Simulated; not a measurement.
# GaIr: changes ranked by their effect on the pressure

```
CELL_PARAMETERS angstrom
3.00400 0.00000 0.00000
0.00000 3.00400 0.00000
0.00000 0.00000 3.00400
ATOMIC_POSITIONS crystal
Ga 0.00000 0.00000 0.00000
Ir 0.50000 0.50000 0.50000
```

Atom numbers follow the list: Ga1, Ir2.

The geometry is COD entry 1523837, unchecked; take it as a test cell.

The calculation used an electronic-structure code, DFT, PBE, all-electron LAPW, scalar-relativistic.

Numerical set-up: a Γ-centred 11×11×11 k mesh, Fermi–Dirac smearing of 0.08 eV, basis error target 1 meV/atom, no spin polarisation.

Spin–orbit coupling is off unless a change turns it on.

In this reference run the pressure is 13.0 GPa (positive in compression). Each change below is made alone, on the same k mesh, with fractional coordinates held unless an atom is moved; x, y and z are the Cartesian axes.

(1) Order the changes by the shift of the pressure, most negative first.
A. volume scaled by 0.98
B. z strained by +2 % at fixed volume
C. atom 2 (Ir) moved by (0.1155, 0.1155, 0.1155) Å
D. volume scaled by 1.02

## Answers

(1) D (-5.3 GPa), B (+0.1 GPa), C (+4.0 GPa), A (+5.9 GPa).

Cost: 5 timed runs behind this (inputs of 2 atoms) needed 18 to 96 s of wall time each (median 27 s), on one thread (processor not recorded). The program was a development build.
